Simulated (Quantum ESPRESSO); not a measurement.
A run of Quantum ESPRESSO 7.5:

pw.in

```
&CONTROL
  calculation = 'scf'
  prefix = 'pwscf'
  outdir = './tmp'
  pseudo_dir = './pseudo'
  tprnfor = .true.
  tstress = .true.
  disk_io = 'low'
/
&SYSTEM
  ibrav = 0
  nat = 2
  ntyp = 2
  ecutwfc = 55
  ecutrho = 440
  nbnd = 28
  occupations = 'smearing'
  smearing = 'fd'
  degauss = 0.00367493
/
&ELECTRONS
  conv_thr = 4d-10
  electron_maxstep = 120
  mixing_beta = 0.5
/
ATOMIC_SPECIES
Bi   208.9804 Bi_pbe_v1.uspp.F.UPF
Lu   174.9668 Lu.paw.z_25.atompaw.wentzcovitch.v1.2.upf
CELL_PARAMETERS angstrom
   0.0000000000    3.1019669897    3.1019669897
   3.1019669897    0.0000000000    3.1019669897
   3.1019669897    3.1019669897    0.0000000000
ATOMIC_POSITIONS crystal
Bi     0.0000000000    0.0000000000    0.0000000000
Lu     0.5000000000    0.5000000000    0.5000000000
K_POINTS automatic
8 8 8 0 0 0
```

Contents of pp_density.in:

```
&INPUTPP
  prefix = 'pwscf'
  outdir = './tmp'
  filplot = 'density.dat'
  plot_num = 0
/
&PLOT
  nfile = 1
  filepp(1) = 'density.dat'
  iflag = 3
  output_format = 6
  fileout = 'density.cube'
/
```

Contents of pp_potential.in:

```
&INPUTPP
  prefix = 'pwscf'
  outdir = './tmp'
  filplot = 'potential.dat'
  plot_num = 11
/
&PLOT
  nfile = 1
  filepp(1) = 'potential.dat'
  iflag = 3
  output_format = 6
  fileout = 'potential.cube'
/
```

Potentials or basis: SSSP 1.3 efficiency PBE.

Launch:

```console
$ OMP_NUM_THREADS=1 pw.x -in pw.in > pw.out
$ OMP_NUM_THREADS=1 pp.x -in pp_density.in > pp_density.out
$ OMP_NUM_THREADS=1 pp.x -in pp_potential.in > pp_potential.out
```

Hardware: 1 thread of Arm Neoverse V2, on a shared host.

Problem. How long does it take, and how much memory?

Solution. Run time: 99 s on 1 thread of Arm Neoverse V2 (shared host), peak memory 0.66 GiB. Counts: scf iterations 16, bands 28, k points 29, g dense 62847.
